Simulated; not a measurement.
Runs of the program on Lu. Symmetry: P6_3/mmc, No. 194, hexagonal system. Conventional cell: a = 3.503 Å, b = 3.503 Å, c = 5.551 Å, α = 90.00°, β = 90.00°, γ = 120.00°. Around Lu (site symmetry -6m2) lie 12 Lu at 3.43 to 3.50 Å.

```csv
task,level,potentials or basis,cutoff (eV),basis error allowed,pressure (GPa),V0 of scaled cells (Å³/atom),B0 (GPa)
equation of state,PBE,"all-electron LAPW, scalar-relativistic",-,0.0005 eV/atom,-,29.16,46
band structure,LDA,"all-electron LAPW, scalar-relativistic",173,0.001 eV/atom,-5.6,-,-
equation of state,r2SCAN,"all-electron LAPW, scalar-relativistic",-,0.001 eV/atom,-,(a),47
band structure,r2SCAN,"all-electron LAPW, scalar-relativistic",173,0.001 eV/atom,(c),-,-
band structure,PBEsol,"all-electron LAPW, inner shells corrected to Dirac's equation",173,0.001 eV/atom,-3.0,-,-
band structure,PBEsol,"all-electron LAPW, non-relativistic",169,0.001 eV/atom,(b),-,-
band structure,PBE,"all-electron LAPW, scalar-relativistic",173,0.001 eV/atom,-0.5,-,-
band structure,PBEsol,all-electron PAW datasets made for the crystal,340,-,-3.0,-,-
```

Alike in all rows: no spin polarisation; cell as given; k mesh 9 × 9 × 5; smearing fermi-dirac 0.05 eV.

Problem. Fill in the values left out.

Solution. (a) 29.11; (b) 0.3; (c) -0.6.

Caveats: the cell was scaled at fixed shape and fractional positions, which overstates the stiffness of a crystal with free parameters, most of all of layers and chains (some runs); relativity is left out, which matters for the heavier elements (some runs).

Not every run made on this cell is shown here.

Wall times with 2 atoms in the input: PBE band structure, 17 s; LDA band structure, 18 s; PBEsol band structure (3 runs), 19 to 22 s each; r2SCAN band structure, 20 s; r2SCAN equation of state, 2.1 min; PBE equation of state, 3.6 min. They ran on one thread of various Arm Neoverse and Intel Xeon processors. This isn't a like-for-like benchmark. The hosts were shared, and the program was a development build.
